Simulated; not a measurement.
# SrMg2Bi2: the cell at several levels of theory

The task here is to estimate one member of a computed series from the others.

The runs shown are made with an electronic-structure code. PAW datasets, plane waves, zero pressure. No spin polarisation and no zero-point or thermal motion.

**Starting point**

It is trigonal, P-3m1 (No. 164); a = 4.830 Å, c = 7.983 Å in the conventional setting, 32.25 Å³ an atom. Around Sr lie 6 Bi at 3.44 Å; around Mg lie 4 Bi at 2.95–2.97 Å; around Bi lie 4 Mg at 2.95–2.97 Å and 3 Sr at 3.44 Å.

The structure in full:

```xyz
5
Lattice="4.8297 0.0000 0.0000 -2.4149 4.1827 0.0000 0.0000 0.0000 7.9829" Properties=species:S:1:pos:R:3 pbc="T T T"
Sr    0.0000    0.0000    0.0000
Mg    2.4149    1.3942    2.9939
Mg    0.0000    2.7884    4.9890
Bi    2.4149    1.3942    5.9611
Bi    0.0000    2.7884    2.0218
```

The first run:

The input, input.yaml:

```yaml
crystal:
  lattice:
    - [4.82971329, 0.0, 0.0]
    - [-2.414856645, 4.1826544022, 0.0]
    - [0.0, 0.0, 7.98288813]
  atoms:
    - { symbol: Sr, position: [0.0, 0.0, 0.0] }
    - { symbol: Mg, position: [0.66666667, 0.33333333, 0.37504416] }
    - { symbol: Mg, position: [0.33333333, 0.66666667, 0.62495584] }
    - { symbol: Bi, position: [0.66666667, 0.33333333, 0.74673486] }
    - { symbol: Bi, position: [0.33333333, 0.66666667, 0.25326514] }
kpoints:
  mp_grid: { grid: [6, 6, 4] }
hamiltonian:
  xc: pbe
scf:
  occupations: { method: fermi_dirac, width: 0.02 }
relax:
  f_tol: 0.005
  cell: {}
output:
  write_density: true
  write_potential: true
  elf: true
  volumetric_format: npy
```

Command:

```sh
$ dft run input.yaml --threads 4 --pin off --max-ram 5529MiB --backend cpu --events-out ev --progress --plain --runs-dir out
```

Among the steps run: Relaxation with PBE; Relaxation with r2SCAN; Relaxing with PBEsol; Relaxation with LDA.

One of the session's tables, all rows but one given; the rest of the session is left out.

It belongs to the step «The cells side by side». 

| level | a (Å) | c (Å) | volume (Å³/atom) |
| --- | --- | --- | --- |
| PBE | 4.855 | 8.017 | 32.727 |
| r2SCAN | 4.817 | 7.988 | 32.099 |
| PBEsol | 4.794 | 7.883 | 31.380 |
| LDA | ? | ? | ? |

**Question.** Estimate the row for LDA.

The run gave: a (Å): 4.739; c (Å): 7.773; volume (Å³/atom): 30.234. In the column «a (Å)» it is the lowest.

In words: The first relaxation changed the volume by +1.5 % from the start. LDA gives the smallest cell and PBE the largest; they differ by 8.2 % in volume, a mean of 2.7 % in length.

Wall times with 5 atoms in the input: PBEsol relaxation, 14 s; PBE relaxation, 19 s; LDA relaxation, 21 s; r2SCAN relaxation, 36 s. They ran on 4 threads of Arm Neoverse N1. The times give a sense of scale, and aren't a controlled comparison. The hosts were shared with other jobs. The program was a development build.
